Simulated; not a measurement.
Computed with DFT PBE, scalar-relativistic, plane waves, PAW. Settings: cutoff 420 eV, Γ-centred meshes spaced at most about 0.3 Å⁻¹, and about 0.25 Å⁻¹ or finer for metals (2π included), Gaussian smearing. No spin polarisation.

Each guess is relaxed in cell and atoms at zero pressure, on a coarse mesh first where it starts far from rest and then on a converged one. The steps can't lower the symmetry of the start, but it can rise. Energies are static (0 K, no zero-point motion).

This guess for SiNi₃ (collinear spin from parallel moments) isn't its lowest structure:

```cif
data_structure
_symmetry_space_group_name_H-M 'P 1'
_symmetry_Int_Tables_number 1
_cell_length_a 3.8876
_cell_length_b 3.8876
_cell_length_c 4.1701
_cell_angle_alpha 90.000
_cell_angle_beta 90.000
_cell_angle_gamma 120.000
_cell_volume 54.58
loop_
_atom_site_label
_atom_site_type_symbol
_atom_site_fract_x
_atom_site_fract_y
_atom_site_fract_z
_atom_site_occupancy
Si1 Si 0.00000 0.00000 0.00000 1
Ni1 Ni 0.66667 0.33333 0.00000 1
Ni2 Ni 0.00000 0.00000 0.50000 1
Ni3 Ni 0.33333 0.66667 0.50000 1
```

Problem. Where does the relaxation end?

Solution. P-6m2 at 13.6 Å³/atom → P-6m2 at 13.9 Å³/atom. Conventional cell: a = 3.909 Å, c = 4.201 Å. Si is surrounded by 2 Ni at 2.10 Å and 3 Ni at 2.26 Å; around Ni on its first site lie 3 Si at 2.26 Å; Ni on its second site has 2 Si at 2.10 Å and 3 Ni at 2.26 Å; around Ni on its third site lie 3 Ni at 2.26 Å.

```cif
data_structure
_symmetry_space_group_name_H-M 'P-6m2'
_symmetry_Int_Tables_number 187
_cell_length_a 3.9086
_cell_length_b 3.9086
_cell_length_c 4.2014
_cell_angle_alpha 90.000
_cell_angle_beta 90.000
_cell_angle_gamma 120.000
_cell_volume 55.59
loop_
_atom_site_label
_atom_site_type_symbol
_atom_site_symmetry_multiplicity
_atom_site_Wyckoff_symbol
_atom_site_fract_x
_atom_site_fract_y
_atom_site_fract_z
_atom_site_occupancy
Si1 Si 1 a 0.00000 0.00000 0.00000 1
Ni1 Ni 1 e 0.66667 0.33333 0.00000 1
Ni2 Ni 1 b 0.00000 0.00000 0.50000 1
Ni3 Ni 1 d 0.33333 0.66667 0.50000 1
```

Problem. Compare it with the lowest SiNi₃ structure at this level.

Solution. It lies 0.80 eV/atom above the lowest of the 6 forms computed, a structure that the Crystallography Open Database (COD) lists, of the Cu3Au (L1_2) type. Space group Pm-3m (No. 221), cubic, a = 3.506 Å. Si is surrounded by 12 Ni at 2.48 Å; Ni is surrounded by 4 Si at 2.48 Å and 8 Ni at 2.48 Å. That form has 10.8 Å³/atom and no gap on its mesh, nor has the guess's end. Counting Ni atoms around Si (those within 1.25 times the shortest such distance or 1.15 times the sum of covalent radii), the guess's end has Si 5 and the lowest form has Si 12.

A magnetic state wasn't ruled out in cells without spin, among them Pm-3m. Some candidate types were left out of the draw beforehand, so a known form may be missing.
